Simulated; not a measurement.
# Ti: LDA, GGA and meta-GGA on one cell

How much do pressure and electronic structure of Ti hang on the functional? The cell is held and solved under LDA, PBEsol, r²SCAN.

Computed with an electronic-structure code (DFT, scalar-relativistic, functionals as named in each step, unless a step's input says otherwise).

1 further run of the same task is left out (it didn't finish).

### 1 The system as given

Symmetry: Fm-3m, No. 225, cubic system. Conventional cell: a = 4.060 Å, b = 4.060 Å, c = 4.060 Å, α = 90.00°, β = 90.00°, γ = 90.00°. Around Ti (site symmetry m-3m) lie 12 Ti at 2.87 Å.

Structure file:

```cif
data_structure
_symmetry_space_group_name_H-M 'P 1'
_symmetry_Int_Tables_number 1
_cell_length_a 2.8709
_cell_length_b 2.8709
_cell_length_c 2.8709
_cell_angle_alpha 60.000
_cell_angle_beta 60.000
_cell_angle_gamma 60.000
_cell_volume 16.73
loop_
_atom_site_label
_atom_site_type_symbol
_atom_site_fract_x
_atom_site_fract_y
_atom_site_fract_z
_atom_site_occupancy
Ti1 Ti 0.00000 0.00000 0.00000 1
```

### 2 LDA, LAPW

The input, input.yaml:

```yaml
crystal:
  lattice:
    - [0.0, 2.03, 2.03]
    - [2.03, 0.0, 2.03]
    - [2.03, 2.03, 0.0]
  atoms:
    - { symbol: Ti, position: [0.0, 0.0, 0.0] }
kpoints:
  mp_grid: { grid: [15, 15, 15] }
  band_path:
    path:
      - [0.0, 0.0, 0.0]
      - [0.5, 0.0, 0.5]
      - [0.625, 0.25, 0.625]
      - [0.375, 0.375, 0.75]
      - [0.0, 0.0, 0.0]
      - [0.5, 0.5, 0.5]
      - [0.5, 0.25, 0.75]
      - [0.5, 0.0, 0.5]
    npoints: 5
scf:
  occupations: { method: fermi_dirac, width: 0.05 }
hamiltonian:
  xc: lda
  pseudopotentials: { kind: all_electron, lapw: { basis_error: 0.00025 } }
output:
  forces: true
  stress: true
  eigenvalues: true
```

On the command line:

```
$ dft run input.yaml --threads 1 --pin off --max-ram 2048MiB --backend cpu --events-out ev --progress --plain --runs-dir out
```

What it wrote, shortened:

```text
LAPW: plane waves up to 8.249 Å⁻¹, error target 2.5e-4 eV per atom; small_component_spin mean_spin; Ti in spheres of 1.435 Å, 12 of its electrons in bands, Dirac shells []
[...]
Pseudopotentials: kind: all_electron
Pseudopotential: Ti, LAPW, valence charge 12, Koelling and Harmon's equation, gaussian nucleus
Functional definition: SPW92
[...]
Crystal: 1 atoms, lattice volume = 16.731 Å³
Basis set: ecut = 259.2380267754421 eV, 169 PW (Γ), exchange–correlation at level 2
Bands: 10, of which v1, the nominal top of the filled ones, is band 6 counted from 1 (5 counted from 0)
Symmetry: 48 space group operations
Space group: Fm-3m (ITA 225), of the structure as read, at distance tolerance 2.6e-5 Å
k-points: 120 of 3375
[...]
SCF iter   1: F=—  HF=-23184.163304 eV  |F-HF|=—  |Δ(HF+E_count)|=         —  Δρ=1.98e-2  dr2=3.98e-2  ethr=3.26e-4  ⟨swp⟩=2.9  Hψ=8972  notcnv=0
[...]
the basis was enlarged: its passes take 243.8 KiB over the memory plan, 1 of 1 planned eigensolver slots
[...]
SCF iter   6: F=-23184.009032 eV  HF=-23184.009032 eV  |F-HF|=1.73e-8  |Δ(HF+E_count)|=   5.37e-7  Δρ=5.78e-6  dr2=4.26e-9  ethr=1.69e-9  ⟨swp⟩=2.1  Hψ=3525  notcnv=0
[...]
NSCF: frozen V_eff on 36 k-points
SCF converged after 6 iterations
Free energy (F): -23184.009032 eV
[...]
E sigma→0 (E₀):  -23184.001903 eV
Entropy (-TS):   -0.014258 eV (-14.258 meV/atom)
Fermi energy:    13.989373 eV
[...]
--- Forces (eV/Å), atoms counted from 1 ---
  atom   1  Ti    -0.00000000     0.00000000     0.00000000
[...]
--- Stress (GPa, compression-positive) ---
       -4.822675      -0.000000       0.000000
       -0.000000      -4.822675       0.000000
        0.000000       0.000000      -4.822675
  P = ⅓ Tr σ = -4.8227 GPa (-48.227 kbar)
--- Band table (eV; the first three rows and the last of 120) ---
  k-point 0: bands = ["-42.0464", "-18.1690", "-18.1690", "-18.1690", "7.8955", "14.8543", "14.8543", "14.8543", "16.5510", "16.5510"]
[...]
```

It took 8.2 s on 1 thread of Arm Neoverse V1, shared host; peak memory 0.28 GiB.

Result: pressure -4.82 GPa; no gap.

### 3 LDA, PAW

Edit input.yaml of step 2 so:

```diff
@@ -24,3 +24,3 @@
   xc: lda
-  pseudopotentials: { kind: all_electron, lapw: { basis_error: 0.00025 } }
+  pseudopotentials: { kind: paw }
 output:
@@ -29 +29,6 @@
   eigenvalues: true
+  efg: { contact_densities: true }
+  write_density: true
+  write_potential: true
+  elf: true
+  volumetric_format: npy
```

On the command line:

```
$ dft run input.yaml --threads 1 --pin off --max-ram 2048MiB --backend cpu --events-out ev --progress --plain --runs-dir out
```

What it wrote, shortened:

```text
[...]
Pseudopotentials: kind: paw
Pseudopotential: Ti, paw, valence charge 12, recommended cutoff 420 eV (normal)
[... 1 set-up line as earlier in the session ...]
[...]
Crystal: 1 atoms, lattice volume = 16.731 Å³
Basis set: ecut = 420 eV, 331 PW (Γ)
Bands: 10, of which v1, the nominal top of the filled ones, is band 6 counted from 1 (5 counted from 0)
[... 2 set-up lines as earlier in the session ...]
k-points: 120 of 3375
[...]
SCF iter   1: F=—  HF=-2450.245918 eV  |F-HF|=—  |Δ(HF+E_count)|=         —  Δρ=5.98e-3  dr2=2.17e-3  ethr=1.77e-3  ⟨swp⟩=4.5  Hψ=6391  notcnv=0
[...]
SCF iter   6: F=-2450.245639 eV  HF=-2450.245639 eV  |F-HF|=1.00e-11  |Δ(HF+E_count)|=   2.23e-9  Δρ=6.39e-7  dr2=1.27e-11  ethr=5.93e-11  ⟨swp⟩=4.1  Hψ=5194  notcnv=0
[...]
NSCF: frozen V_eff on 36 k-points
SCF converged after 6 iterations
Free energy (F): -2450.245639 eV
[...]
E sigma→0 (E₀):  -2450.238509 eV
Entropy (-TS):   -0.014260 eV (-14.260 meV/atom)
Fermi energy:    13.555446 eV
[...]
--- Forces (eV/Å), atoms counted from 1 ---
  atom   1  Ti    -0.00000000     0.00000000    -0.00000000
[...]
--- Stress (GPa, compression-positive) ---
       -4.832642       0.000000       0.000000
       -0.000000      -4.832642      -0.000000
       -0.000000       0.000000      -4.832642
  P = ⅓ Tr σ = -4.8326 GPa (-48.326 kbar)
--- PAW observables at the nuclei: V_zz in 10²¹ V/m², potentials from the cell's mean, atoms counted from 1 ---
  atom   1  Ti V_zz =    +0.000000   η = 0.0000   by run symmetry: forbidden
            electrostatic potential = -2531.778133 V   contact ρ = 56426.350829 e/Å³
--- Band table (eV; the first three rows and the last of 120) ---
  k-point 0: bands = ["-42.4913", "-18.6106", "-18.6106", "-18.6106", "7.4614", "14.4197", "14.4197", "14.4197", "16.1152", "16.1152"]
[...]
```

Wall time 2.6 s (1 thread of Arm Neoverse V1, shared host); peak memory 0.32 GiB.

Result: pressure -4.83 GPa; no gap.

### 4 PBEsol, LAPW

Edit input.yaml of step 3 so:

```diff
@@ -23,4 +23,4 @@
 hamiltonian:
-  xc: lda
-  pseudopotentials: { kind: paw }
+  xc: pbesol
+  pseudopotentials: { kind: all_electron, lapw: { basis_error: 0.00025 } }
 output:
@@ -29,6 +29 @@
   eigenvalues: true
-  efg: { contact_densities: true }
-  write_density: true
-  write_potential: true
-  elf: true
-  volumetric_format: npy
```

On the command line:

```
$ dft run input.yaml --threads 1 --pin off --max-ram 2048MiB --backend cpu --events-out ev --progress --plain --runs-dir out
```

What it wrote, shortened:

```text
LAPW: plane waves up to 8.250 Å⁻¹, error target 2.5e-4 eV per atom; small_component_spin mean_spin; Ti in spheres of 1.435 Å, 12 of its electrons in bands, Dirac shells []
[...]
[... 2 set-up lines as earlier in the session ...]
Functional definition: PBEsol
[...]
Crystal: 1 atoms, lattice volume = 16.731 Å³
Basis set: ecut = 259.32568223327445 eV, 169 PW (Γ), exchange–correlation at level 2
Bands: 10, of which v1, the nominal top of the filled ones, is band 6 counted from 1 (5 counted from 0)
[... 2 set-up lines as earlier in the session ...]
k-points: 120 of 3375
[...]
SCF iter   1: F=—  HF=-23207.704156 eV  |F-HF|=—  |Δ(HF+E_count)|=         —  Δρ=2.15e-2  dr2=4.76e-2  ethr=3.90e-4  ⟨swp⟩=2.9  Hψ=8926  notcnv=0
[...]
the basis was enlarged: its passes take 478.4 KiB over the memory plan, 1 of 1 planned eigensolver slots
[...]
SCF iter   6: F=-23207.523283 eV  HF=-23207.523283 eV  |F-HF|=2.69e-8  |Δ(HF+E_count)|=   7.97e-7  Δρ=6.19e-6  dr2=5.00e-9  ethr=2.28e-9  ⟨swp⟩=2.0  Hψ=3514  notcnv=0
[...]
NSCF: frozen V_eff on 36 k-points
SCF converged after 6 iterations
Free energy (F): -23207.523283 eV
[...]
E sigma→0 (E₀):  -23207.516472 eV
Entropy (-TS):   -0.013622 eV (-13.622 meV/atom)
Fermi energy:    14.167424 eV
[...]
--- Forces (eV/Å), atoms counted from 1 ---
  atom   1  Ti    -0.00000000     0.00000000     0.00000000
[...]
--- Stress (GPa, compression-positive) ---
       -0.251018       0.000000       0.000000
        0.000000      -0.251018       0.000000
        0.000000       0.000000      -0.251018
  P = ⅓ Tr σ = -0.2510 GPa (-2.510 kbar)
--- Band table (eV; the first three rows and the last of 120) ---
  k-point 0: bands = ["-42.2090", "-18.1343", "-18.1343", "-18.1343", "8.0063", "15.0666", "15.0666", "15.0666", "16.7828", "16.7828"]
[...]
```

It took 8.3 s on 1 thread of Arm Neoverse V1, shared host; peak memory 0.28 GiB.

Read from it: pressure -0.25 GPa; no gap.

### 5 PBEsol, PAW

Edit input.yaml of step 4 so:

```diff
@@ -24,3 +24,3 @@
   xc: pbesol
-  pseudopotentials: { kind: all_electron, lapw: { basis_error: 0.00025 } }
+  pseudopotentials: { kind: paw }
 output:
@@ -29 +29,2 @@
   eigenvalues: true
+  efg: { contact_densities: true }
```

On the command line:

```
$ dft run input.yaml --threads 1 --pin off --max-ram 2048MiB --backend cpu --events-out ev --progress --plain --runs-dir out
```

What it wrote, shortened:

```text
[...]
[... 3 set-up lines as earlier in the session ...]
[...]
Crystal: 1 atoms, lattice volume = 16.731 Å³
Basis set: ecut = 420 eV, 331 PW (Γ), exchange–correlation on 40×40×40 points (8 copies of the dense FFT grid, shifted against one another)
Bands: 10, of which v1, the nominal top of the filled ones, is band 6 counted from 1 (5 counted from 0)
[... 2 set-up lines as earlier in the session ...]
k-points: 120 of 3375
[...]
SCF iter   1: F=—  HF=-2473.849430 eV  |F-HF|=—  |Δ(HF+E_count)|=         —  Δρ=7.03e-3  dr2=6.18e-3  ethr=1.77e-3  ⟨swp⟩=4.3  Hψ=6254  notcnv=0
[...]
SCF iter   6: F=-2473.847345 eV  HF=-2473.847345 eV  |F-HF|=8.64e-12  |Δ(HF+E_count)|=  3.08e-10  Δρ=5.61e-7  dr2=3.21e-11  ethr=2.24e-11  ⟨swp⟩=1.0  Hψ=3589  notcnv=0
[...]
NSCF: frozen V_eff on 36 k-points
SCF converged after 6 iterations
Free energy (F): -2473.847345 eV
[...]
E sigma→0 (E₀):  -2473.840534 eV
Entropy (-TS):   -0.013622 eV (-13.622 meV/atom)
Fermi energy:    13.736810 eV
[...]
--- Forces (eV/Å), atoms counted from 1 ---
  atom   1  Ti    -0.00000000    -0.00000000     0.00000000
[...]
--- Stress (GPa, compression-positive) ---
       -0.246898       0.000000      -0.000000
       -0.000000      -0.246898       0.000000
       -0.000000      -0.000000      -0.246898
  P = ⅓ Tr σ = -0.2469 GPa (-2.469 kbar)
--- PAW observables at the nuclei: V_zz in 10²¹ V/m², potentials from the cell's mean, atoms counted from 1 ---
  atom   1  Ti V_zz =    -0.000000   η = 0.0000   by run symmetry: forbidden
            electrostatic potential = -2531.729477 V   contact ρ = 56645.565886 e/Å³
--- Band table (eV; the first three rows and the last of 120) ---
  k-point 0: bands = ["-42.6396", "-18.5637", "-18.5637", "-18.5637", "7.5759", "14.6357", "14.6357", "14.6357", "16.3522", "16.3522"]
[...]
```

Run time: 2.6 s. Hardware: 1 thread of Arm Neoverse V1, shared host; peak memory 0.33 GiB.

Result: pressure -0.25 GPa; no gap.

### 6 r²SCAN, LAPW

Edit input.yaml of step 5 so:

```diff
@@ -23,4 +23,4 @@
 hamiltonian:
-  xc: pbesol
-  pseudopotentials: { kind: paw }
+  xc: r2scan
+  pseudopotentials: { kind: all_electron, lapw: { basis_error: 0.00025 } }
 output:
@@ -29,2 +29 @@
   eigenvalues: true
-  efg: { contact_densities: true }
```

On the command line:

```
$ dft run input.yaml --threads 1 --pin off --max-ram 2048MiB --backend cpu --events-out ev --progress --plain --runs-dir out
```

What it wrote, shortened:

```text
LAPW: plane waves up to 8.258 Å⁻¹, error target 2.5e-4 eV per atom; small_component_spin mean_spin; Ti in spheres of 1.435 Å, 12 of its electrons in bands, Dirac shells []
[...]
[... 2 set-up lines as earlier in the session ...]
Functional definition: r2SCAN
[...]
Crystal: 1 atoms, lattice volume = 16.731 Å³
Basis set: ecut = 259.79514006518934 eV, 169 PW (Γ), exchange–correlation at level 3
Bands: 10, of which v1, the nominal top of the filled ones, is band 6 counted from 1 (5 counted from 0)
[... 2 set-up lines as earlier in the session ...]
k-points: 120 of 3375
[...]
SCF iter   1: F=—  HF=-23238.693491 eV  |F-HF|=—  |Δ(HF+E_count)|=         —  Δρ=2.44e-2  dr2=6.32e-2  dr2_τ=4.77e-2  ethr=5.19e-4  ⟨swp⟩=2.9  Hψ=8827  notcnv=0
[...]
the basis was enlarged: its passes take 4.2 MiB over the memory plan, 1 of 1 planned eigensolver slots
[...]
SCF iter   6: F=-23238.550610 eV  HF=-23238.550610 eV  |F-HF|=1.39e-8  |Δ(HF+E_count)|=   1.17e-6  Δρ=1.77e-6  dr2=4.83e-10  dr2_τ=1.42e-10  ethr=1.57e-9  ⟨swp⟩=2.2  Hψ=3546  notcnv=0
[...]
NSCF: frozen V_eff on 36 k-points
SCF converged after 6 iterations
Free energy (F): -23238.550610 eV
[...]
E sigma→0 (E₀):  -23238.544908 eV
Entropy (-TS):   -0.011404 eV (-11.404 meV/atom)
Fermi energy:    14.283008 eV
[...]
--- Forces (eV/Å), atoms counted from 1 ---
  atom   1  Ti    -0.00000000     0.00000000    -0.00000000
[...]
--- Stress (GPa, compression-positive) ---
        4.391445       0.000000       0.000000
        0.000000       4.391445       0.000000
        0.000000       0.000000       4.391445
  P = ⅓ Tr σ = 4.3914 GPa (43.914 kbar)
--- Band table (eV; the first three rows and the last of 120) ---
  k-point 0: bands = ["-44.7279", "-19.4733", "-19.4733", "-19.4733", "7.7033", "15.3046", "15.3046", "15.3046", "17.1892", "17.1892"]
[...]
```

It took 11 s on 1 thread of Arm Neoverse V1, shared host; peak memory 0.33 GiB.

In short: pressure 4.39 GPa; no gap.

### 7 r²SCAN, PAW

Edit input.yaml of step 6 so:

```diff
@@ -24,3 +24,3 @@
   xc: r2scan
-  pseudopotentials: { kind: all_electron, lapw: { basis_error: 0.00025 } }
+  pseudopotentials: { kind: paw }
 output:
@@ -29 +29,2 @@
   eigenvalues: true
+  efg: { contact_densities: true }
```

On the command line:

```
$ dft run input.yaml --threads 1 --pin off --max-ram 2048MiB --backend cpu --events-out ev --progress --plain --runs-dir out
```

What it wrote, shortened:

```text
[...]
[... 1 set-up line as earlier in the session ...]
Pseudopotential: Ti, paw, valence charge 12, recommended cutoff 500 eV (meta_gga)
[... 1 set-up line as earlier in the session ...]
[...]
Crystal: 1 atoms, lattice volume = 16.731 Å³
Basis set: ecut = 500 eV, 411 PW (Γ), exchange–correlation on 96×96×96 points (64 copies of the dense FFT grid, shifted against one another)
Bands: 10, of which v1, the nominal top of the filled ones, is band 6 counted from 1 (5 counted from 0)
[... 2 set-up lines as earlier in the session ...]
k-points: 120 of 3375
[...]
SCF iter   1: F=—  HF=-2504.274044 eV  |F-HF|=—  |Δ(HF+E_count)|=         —  Δρ=1.50e-2  dr2=3.41e-2  dr2_τ=9.03e-3  ethr=1.77e-3  ⟨swp⟩=4.5  Hψ=6522  notcnv=0
[...]
SCF iter   6: F=-2504.297281 eV  HF=-2504.297281 eV  |F-HF|=4.62e-9  |Δ(HF+E_count)|=   8.59e-8  Δρ=4.29e-6  dr2=1.73e-9  dr2_τ=3.25e-10  ethr=5.21e-10  ⟨swp⟩=2.0  Hψ=3876  notcnv=0
[...]
NSCF: frozen V_eff on 36 k-points
SCF converged after 6 iterations
Free energy (F): -2504.297281 eV
[...]
E sigma→0 (E₀):  -2504.291573 eV
Entropy (-TS):   -0.011417 eV (-11.417 meV/atom)
Fermi energy:    13.851199 eV
[...]
--- Forces (eV/Å), atoms counted from 1 ---
  atom   1  Ti    -0.00000000    -0.00000000    -0.00000000
[...]
--- Stress (GPa, compression-positive) ---
        4.373514      -0.000000       0.000000
       -0.000000       4.373514       0.000000
        0.000000      -0.000000       4.373514
  P = ⅓ Tr σ = 4.3735 GPa (43.735 kbar)
--- PAW observables at the nuclei: V_zz in 10²¹ V/m², potentials from the cell's mean, atoms counted from 1 ---
  atom   1  Ti V_zz =    -0.000000   η = 0.0000   by run symmetry: forbidden
            electrostatic potential = -2531.232924 V   contact ρ = 56728.876952 e/Å³
--- Band table (eV; the first three rows and the last of 120) ---
  k-point 0: bands = ["-45.1484", "-19.8968", "-19.8968", "-19.8968", "7.2715", "14.8715", "14.8715", "14.8715", "16.7576", "16.7576"]
[...]
```

It took 5.3 s on 1 thread of Arm Neoverse V1, shared host; peak memory 0.39 GiB.

Result: pressure 4.37 GPa; no gap.

### 8 Comparison

```
         run  pressure (GPa)  SCF cycles, all passes   time
   LDA, LAPW           -4.82                       6  8.2 s
    LDA, PAW           -4.83                       6  2.6 s
PBEsol, LAPW           -0.25                       6  8.3 s
 PBEsol, PAW           -0.25                       6  2.6 s
r²SCAN, LAPW            4.39                       6   11 s
 r²SCAN, PAW            4.37                       6  5.3 s
```

### 9 Summary of results

| quantity | value |
| --- | --- |
| pressure, LDA (LAPW) | -4.82 GPa |
| pressure, PBEsol (LAPW) | -0.25 GPa |
| pressure, r²SCAN (LAPW) | 4.39 GPa |

At the same cell the pressure rises in the order LDA (-4.8 GPa) < PBEsol (-0.3 GPa) < r²SCAN (4.4 GPa) (LAPW): the lower it is, the smaller the cell that the functional wants. Over the pairs set side by side here (LDA, PBEsol, r²SCAN), PAW stays within 0.02 GPa of LAPW.
